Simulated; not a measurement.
**LaIr2Si2 (ThCr2Si2-type structure)**

Computed with an electronic-structure code (plane waves, PAW, 420 eV cutoff): PBE, scalar-relativistic, no spin polarisation, 10×10×10 k-mesh, Gaussian smearing of 0.05 eV. The datasets are the program's generated set soft_2.

```cif
data_structure
_symmetry_space_group_name_H-M 'I4/mmm'
_symmetry_Int_Tables_number 139
_cell_length_a 4.1415
_cell_length_b 4.1415
_cell_length_c 10.3677
_cell_angle_alpha 90.000
_cell_angle_beta 90.000
_cell_angle_gamma 90.000
_cell_volume 177.82
loop_
_atom_site_label
_atom_site_type_symbol
_atom_site_symmetry_multiplicity
_atom_site_Wyckoff_symbol
_atom_site_fract_x
_atom_site_fract_y
_atom_site_fract_z
_atom_site_occupancy
La1 La 2 a 0.00000 0.00000 0.00000 1
Ir1 Ir 4 d 0.00000 0.50000 0.25000 1
Si1 Si 4 e 0.00000 0.00000 0.37236 1
```

The start was a prototype's sites filled with these elements; the Crystallography Open Database holds the compound in this structure.

The run used a cell of 5 atoms; the mesh refers to it.

* Volume: 17.78 Å³/atom
* Band gap: zero (metallic)
* Density of states at the Fermi level: 0.39 states/(eV·atom)
* Bader charges: La 1.49; Ir -1.29; Si 0.55 e
* f electrons (orthogonalised atomic orbitals): La 0.23
* Formation energy from the elements (0 K, uncorrected): -1.03 eV/atom
* Pressure derivative B0′: 6.4

Q: What does PBE give for the bulk modulus (Birch–Murnaghan)?

A: 142 GPa.

With 53 valence electrons in the calculation's cell and no magnetic order, the bands, two electrons each, can't all be full or empty: band theory demands a metal. (Only strong correlation, outside this picture, could make a Mott insulator of it.)

**What was measured.** A cell as deposited of tetragonal LaIr2Si2 (space group I4/mmm), temperature not stated, from the Crystallography Open Database (1984), has a, c = 4.094, 10.248 Å and 17.18 Å³/atom.

**Comparison.** The computed cell (4.141, 10.368 Å, 17.78 Å³/atom) differs from the database's by +3.5 % in volume, about +1.2 % in length. PBE usually overestimates volumes by a few per cent. Spin–orbit coupling, left out, also moves the volume of such heavy elements' compounds.

For elements this heavy, spin–orbit coupling would shift levels and gaps; it isn't included here. Spin polarisation wasn't tried.

Wall time of the runs with 5 atoms in the input, where recorded: PBE fixed-volume relaxation (7 runs), 52 to 63 s each; PBE single point, 82 s. They ran on 4 threads of AMD EPYC (Zen 3). Launch command: `dft run input.yaml --threads 4 --pin off --max-ram 8192MiB --backend cpu --events-out ev --progress --plain --runs-dir out`. This isn't a like-for-like benchmark. The hosts were shared, and the program was a development build.
